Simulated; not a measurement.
An input for Nb

Nb is taken as a measured crystal structure (space group Fm-3m), 1 atom in the cell. Source: COD entry 1534903; it may be a high-temperature, high-pressure or metastable form.

Level of theory: DFT, PBE, PAW, plane waves, scalar-relativistic.

```yaml
crystal:
  lattice:
    - [0.0, 2.115, 2.115]
    - [2.115, 0.0, 2.115]
    - [2.115, 2.115, 0.0]
  atoms:
    - { symbol: Nb, position: [0.0, 0.0, 0.0] }
hamiltonian:
  xc: pbe
  pseudopotentials: { kind: paw }
basis:
  ecutwfc: 420
kpoints:
  mp_grid: { grid: [12, 12, 12] }
scf:
  occupations: { method: fixed }
  lower_state_search: "off"
  max_iter: 70
output:
  forces: true
  stress: true
```

Launched as:
```sh
dft run input.yaml --threads 2 --pin off --max-ram 5120MiB --backend cpu --events-out ev --progress --plain --runs-dir out
```

Machine: 2 threads of Arm Neoverse V2 (shared host).

Does the program run this input?

No, it refuses it: inconsistent input (scf.occupations.method, magnetization): a σ = 0 step fill (method: fixed, or a smearing width below the step floor) cannot realise an odd electron count (13) without a locked total moment — the per-k integer fill puts the same N_el/2 bands in each spin channel; set magnetization.spin_polarized: true with magnetization.spin_locking.lock_magnetization: hard and an odd magnetization.initial_magnetization (the unpaired electron then fills one channel), or use a smearing method with a finite width, such as fermi_dirac

What has to change?

The setting at fault is “fixed occupations”: with Fermi–Dirac smearing of 0.05 eV and the automatic number of bands the same cell converges in 6 iterations, with no gap on the k-mesh. Changes that cure it: Fermi–Dirac smearing of 0.1 eV (6 iterations, free energy shifted by -19.7 meV/atom, zero-width estimate shifted by -0.1 meV/atom).
